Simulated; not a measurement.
SrMn2P2:

```
Sr Mn P
1.0
     3.85173    0.00000    0.00000
    -1.92586    3.33569    0.00000
     0.00000    0.00000    7.12575
Sr Mn P
1 2 2
Direct
  0.00000 0.00000 0.00000
  0.33333 0.66667 0.61223
  0.66667 0.33333 0.38777
  0.33333 0.66667 0.29406
  0.66667 0.33333 0.70594
```

The cell is a database's computed one.

Base run:

| Item | Value |
| --- | --- |
| Program | unnamed code |
| Functional | BLYP |
| Potentials or basis | built-in PAW |
| Cutoff | 420 eV (not typed: the program's choice for these potentials) |
| k mesh | 8 × 8 × 4 |
| Occupations | fermi-dirac, width 0.05 eV |
| Spin | collinear spin, ferromagnetic start |
| Starting moments | [0.0, 4.0, 4.0, 0.0, 0.0] μB |

Its results: band gap on the k mesh none (metal or under the smearing width); pressure 4.1 GPa; net moment 4.07 μB per cell; site moments Sr +0.01; Mn +1.94; P -0.08 μB; largest force 0.192 eV/Å.

**Question.** The run is repeated on the same cell with these changes: functional from BLYP to revPBE. What comes out?

**Answer.** Band gap on the k mesh none (metal or under the smearing width); pressure 2.0 GPa; net moment 4.33 μB per cell; site moments Sr +0.01; Mn +2.06; P -0.09 μB; largest force 0.129 eV/Å.

Caveats: only a ferromagnetic start was run, and an antiferromagnetic order may lie lower in energy; the PAW data sets come from PBE, with cores solved anew for the run's functional, which leaves a small shift of forces and pressure.

Wall-clock times with 5 atoms in the input: revPBE band structure, 24 s; BLYP band structure, 25 s. They ran on 2 threads of Intel Xeon Platinum 8175M (Skylake/Cascade Lake). Launch command: `dft run input.yaml --threads 2 --pin off --max-ram 5632MiB --backend cpu --events-out ev --progress --plain --runs-dir out`. Each time covers all that its run computed. The hosts were shared with other jobs. The program was a development build.
